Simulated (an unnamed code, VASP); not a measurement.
# One calculation of AgO, two programs

Contents of INCAR:

```
ALGO = Normal ; EDIFF = 1E-6
EDIFFG = -0.005 ; ENCUT = 600
GGA = PE ; IBRION = 2
ISIF = 3 ; ISMEAR = -1
LASPH = T ; LCHARG = F
LREAL = F ; LWAVE = F
NELM = 100 ; NSW = 100
PREC = Accurate ; SIGMA = 0.02
```

The input KPOINTS:

```
k-points
0
Gamma
  9 9 9
```

Contents of POSCAR:

```
AgO
1.0
    0.0000000000      2.4705732478      2.4705732478
    2.4705732478      0.0000000000      2.4705732478
    2.4705732478      2.4705732478      0.0000000000
Ag O
1 1
Direct
    0.0000000000      0.0000000000      0.0000000000
    0.2500000000      0.2500000000      0.2500000000
```

Input for the unnamed code:

```yaml
crystal:
  lattice:
    - [0.0, 2.4705732478, 2.4705732478]
    - [2.4705732478, 0.0, 2.4705732478]
    - [2.4705732478, 2.4705732478, 0.0]
  atoms:
    - { symbol: Ag, position: [0.0, 0.0, 0.0] }
    - { symbol: O, position: [0.25, 0.25, 0.25] }
kpoints:
  mp_grid: { grid: [9, 9, 9] }
scf:
  occupations: { method: fermi_dirac, width: 0.02 }
hamiltonian:
  xc: pbe
  pseudopotentials: { kind: paw }
output:
  forces: true
  stress: true
  efg: { contact_densities: true }
relax:
  f_tol: 0.005
  max_steps: 80
  cell: {}
```

Alike in both runs: task relaxation of cell and atoms; functional PBE; k mesh 9 × 9 × 9; occupations fermi-dirac, width 0.02 eV; no spin polarisation.

```csv
,VASP,unnamed code
version,VASP 6.6.1,unnamed code
potentials or method,"VASP PAW PBE potentials, release 64 (Ag, O)","PAW with the unnamed code's default frozen-core files, scalar-relativistic"
plane-wave cutoff (eV),600,420
valence electrons in the cell,17,25
```

|  | VASP | unnamed code | unnamed code less VASP |
| --- | --- | --- | --- |
| relaxed volume (Å³/atom) | 16.02 | 16.05 | +0.027 |
| relaxed cell length with the largest relative difference (Å) | 3.565 | 3.567 | +0.0020 |
| energy change over the relaxation (meV/atom) | -18 | -19 | -1.1 |

The two sets of potentials don't hold the same shells in valence. The unnamed code warned: «gradients_without_spin_orbit».

Caveats: an odd number of electrons without spin polarisation forces a metal; a magnetic or distorted state may lie lower. PBE usually gives volumes a little too large and moduli too small. Zero-point motion and thermal expansion aren't in these numbers.

How long it took:

- unnamed code: 12 s of wall time on 1 thread of an Arm Neoverse V1, started by `dft run input.yaml --threads 1 --pin off --max-ram 2048MiB --backend cpu --events-out ev --progress --plain --runs-dir out`.

Each run was timed once on a host shared with other jobs, which can slow it. The unnamed code's time covers its whole relaxation, of 7 steps. The unnamed code was a development build. These times show the scale of the cost.
